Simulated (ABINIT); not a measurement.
Write the native input for ABINIT 10.8.3 (patched build) that does the following.

| Quantity | Value |
| --- | --- |
| Task | band structure |
| Functional | LDA |
| Potentials or basis | JTH PAW PBE v2.0 |
| Cutoff | 626 eV |
| k mesh | 8 × 8 × 8 |
| Occupations | fermi-dirac, width 0.05 eV |
| Spin | no spin polarisation |
| Fine-grid cutoff | 1224.51 eV |

The system is TaRu.

```
Ta Ru
1.0
     3.18700    0.00000    0.00000
     0.00000    3.18700    0.00000
     0.00000    0.00000    3.18700
Ta Ru
1 1
Direct
  0.50000 0.50000 0.50000
  0.00000 0.00000 0.00000
```

One way to write it, as run:

run.abi

```
# Datasets: ground state, then fixed potential
ndtset 2

# Pseudopotentials
pp_dirpath "./"
pseudos "Ta.GGA_PBE-JTH.xml, Ru.GGA_PBE-JTH.xml"

# Structure
acell 3*1.0 Angstrom
rprim
     3.1870000000     0.0000000000     0.0000000000
     0.0000000000     3.1870000000     0.0000000000
     0.0000000000     0.0000000000     3.1870000000
ntypat 2
znucl 73 44
natom 2
typat 1 2
xred
     0.5000000000     0.5000000000     0.5000000000
     0.0000000000     0.0000000000     0.0000000000

# Plane-wave basis
ecut 23.0
pawecutdg 45.0

# Exchange and correlation
ixc 7

# Bands and occupations
occopt 3
tsmear 0.05 eV

# SCF cycle
nstep 100

# Output
iomode 3
prtwf 0
prteig 0
prtebands 0
enunit 1
prtden1 1

# Dataset 1
kptopt1 1
ngkpt1 8 8 8
nshiftk1 1
shiftk1 0.0 0.0 0.0
nband1 19
tolvrs1 1.0e-9

# Dataset 2: bands along G-X-M-G-R-X
iscf2 -2
getden2 1
nband2 25
nbdbuf2 4
tolwfr2 1.0e-11
kptopt2 -5
ndivsm2 6
prteig2 1
kptbounds2
     0.0000000000     0.0000000000     0.0000000000
     0.0000000000     0.5000000000     0.0000000000
     0.5000000000     0.5000000000     0.0000000000
     0.0000000000     0.0000000000     0.0000000000
     0.5000000000     0.5000000000     0.5000000000
     0.0000000000     0.5000000000     0.0000000000
```

Potentials or basis: JTH PAW PBE v2.0.

Command:

```bash
$ abinit run.abi > log 2>&1
```

Results of the run:

The pressure is -15.5 GPa, the band gap on the k mesh is none (metal or under the smearing width) and the valence electrons inside the program's atomic spheres are Ta 10.54; Ru 13.72.

Caveat: the PAW data sets were made with another functional, which shifts forces and pressure a little; spin-orbit coupling is left out, which moves the levels of the heavy elements.

Run time: 56 s on 1 thread of Arm Neoverse V1, with other jobs on the host, peak memory 0.11 GiB.
